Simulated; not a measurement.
Runs of the program on Al. It takes space group Im-3m (No. 229, cubic). The conventional cell has a = 3.182 Å, b = 3.182 Å, c = 3.182 Å, α = 90.00°, β = 90.00°, γ = 90.00°. Al (site symmetry m-3m) is surrounded by 8 Al at 2.76 Å. This isn't the form of Al at room conditions, which is fcc.

```tsv
task	level	spin	cell	k mesh	cutoff (eV)	smearing	gap on the mesh (eV)	pressure (GPa)	V0 of scaled cells (Å³/atom)	relaxed volume (Å³/atom)	B0 (GPa)
relaxation of cell and atoms	LDA	off	relaxed	12 × 12 × 12	-	gaussian 0.01 eV	-	0.0	-	16.22	-
equation of state	PBEsol	off	as given	12 × 12 × 12	-	fermi-dirac 0.05 eV	-	-	16.59	-	73
single point	LDA	off	as given	12 × 12 × 12	148	gaussian 0.05 eV	none	0.5	-	-	-
equation of state	r2SCAN	off	as given	12 × 12 × 12	-	fermi-dirac 0.05 eV	-	-	16.22	-	(a)
single point	LDA	off	as given	12 × 12 × 12	148	gaussian 0.02 eV	none	0.5	-	-	-
relaxation of cell and atoms	PBEsol	non-collinear, ferromagnetic start	relaxed from: cell strained at random at fixed volume	9 × 9 × 9	-	gaussian 0.05 eV	-	0.0	-	16.24	-
band structure	PBEsol	off	as given	12 × 12 × 12	148	fermi-dirac 0.05 eV	-	(b)	-	-	-
```

Alike in all rows: potentials or basis all-electron LAPW, scalar-relativistic; basis error allowed 0.001 eV/atom.

Problem. Estimate the missing entries.

Solution. (a) 81; (b) 2.3.

Caveats: the k mesh is thin for a metal, which can move the energy by tens of meV per atom (some runs).

A k mesh can miss the band edges.

A gap of «none» marks a metal or a gap under the smearing width.

Not every run made on this cell is shown here.

Wall times: LDA single point (2 runs), 2 to 2.5 s each; PBEsol band structure, 2.6 s; LDA cell relaxation, 3.7 s; PBEsol equation of state, 13 s; r2SCAN equation of state, 17 s; PBEsol cell relaxation, 12 min. They ran on one thread of various AMD EPYC, Arm Neoverse and Intel Xeon processors. Each time covers all that its run computed. The hosts were shared, so the times are rough. The program was a development build.
